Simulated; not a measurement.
# What moves the pressure of GdAg?

```
CELL_PARAMETERS angstrom
3.66000 0.00000 0.00000
0.00000 3.66000 0.00000
0.00000 0.00000 3.66000
ATOMIC_POSITIONS crystal
Gd 0.50000 0.50000 0.50000
Ag 0.00000 0.00000 0.00000
```

Atoms are numbered in the order listed.

The cell is COD entry 1509358, as deposited and not checked against the literature; nothing was relaxed.

Where the f shell is localised, expect the real compound to differ from this run without U.

The magnetic state is the one reached from the start moments; no search over orders was made, so it needn't be the ground state.

Theory: DFT, PBE, all-electron LAPW, scalar-relativistic.

Sampling and basis: a Γ-centred 10×10×10 k mesh, Fermi–Dirac smearing of 0.03 eV, basis error target 0.5 meV/atom, spin-polarised from start moments Gd1 7 μB.

Spin–orbit coupling is off unless a change turns it on.

In this reference run the pressure is 1.4 GPa (positive in compression). Each change below is made alone, on the same k mesh, with fractional coordinates held unless an atom is moved; x, y and z are the Cartesian axes.

Q: Order the changes by the shift of the pressure, most negative first.
A. z strained by -3 % at fixed volume
B. atom 2 (Ag) moved by (0.1200, 0.0000, 0.0000) Å
C. volume scaled by 1.02
D. volume scaled by 0.98

A: C (-1.2 GPa), A (-0.1 GPa), B (+0.2 GPa), D (+1.3 GPa).

Cost: 5 timed runs behind this (inputs of 2 atoms) took 1.7 to 3.3 min of wall time each (median 1.8 min), on one thread (processor not recorded). The program was a development build.
